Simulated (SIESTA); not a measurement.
**CdHgSe2 under changes of volume**

One of the cells (29.911 Å³/atom); the others are scaled copies at fixed shape and fractional positions:

```
CELL_PARAMETERS angstrom
2.19575 1.26772 7.16376
-2.19575 1.26772 7.16376
0.00000 -2.53543 7.16376
ATOMIC_POSITIONS crystal
Hg 0.00014 0.00014 0.00014
Cd 0.49967 0.49967 0.49967
Se 0.62440 0.62440 0.62440
Se 0.12580 0.12580 0.12580
```

The cell comes from a database or a generator and needn't be the stable form of this composition.

| Quantity | Value |
| --- | --- |
| Program | SIESTA 5.4.2 |
| Functional | PBEsol |
| Potentials or basis | PseudoDojo 0.4 standard (PBEsol files) |
| Basis | DZP (energy shift 0.003 Ry; two zetas on semicore shells) |
| Grid cutoff | 800 Ry |
| Energy shift | 0.003 Ry |
| k mesh | 7 × 7 × 7 |
| Occupations | fermi-dirac, width 0.05 eV |
| Spin | no spin polarisation |

| volume (Å³/atom) | energy over the lowest point (meV/atom) | pressure (GPa) | largest force (eV/Å) |
| --- | --- | --- | --- |
| 27.565 | 8.62 | 2.4 | 0.124 |
| 28.152 | 2.02 | 1.2 | 0.107 |
| 28.738 | 0.00 | 0.1 | 0.089 |
| 29.911 | 6.91 | -1.9 | 0.051 |
| 30.498 | 15.20 | -2.6 | 0.036 |
| 31.084 | ? | ? | ? |

**Question.** What does the run at 31.084 Å³/atom give?

**Answer.** Energy over the lowest point 26.23 meV/atom; pressure -3.4 GPa; largest force 0.021 eV/Å.

Worked out: A Birch-Murnaghan fit of order 3 (a polynomial in V^(-2/3)) to the other rows has its minimum at 28.75 Å³/atom with B0 = V·E''(V) = 52 GPa and B' = 5.1 at fixed shape and positions, which overstates the stiffness. It gives 26.09 meV/atom at 31.084 Å³/atom, against the run's 26.23, and -dE/dV = -3.3 GPa, against -3.4.

Energies are extrapolated to zero smearing.

Caveats: short orbitals over semicore shells can move pressures by several GPa; the basis of atomic orbitals isn't converged, which shifts pressures, moduli and gaps.

Run times: 6 timed runs behind this (PBEsol single point; inputs of 4 atoms) took 2.4 to 2.8 min of wall time each (median 2.6 min), on one thread of Arm Neoverse V1. Launch command of the longest: `siesta < CdHgSe2.fdf > CdHgSe2.out 2>&1`. The hosts were shared with other jobs, which can slow a run.
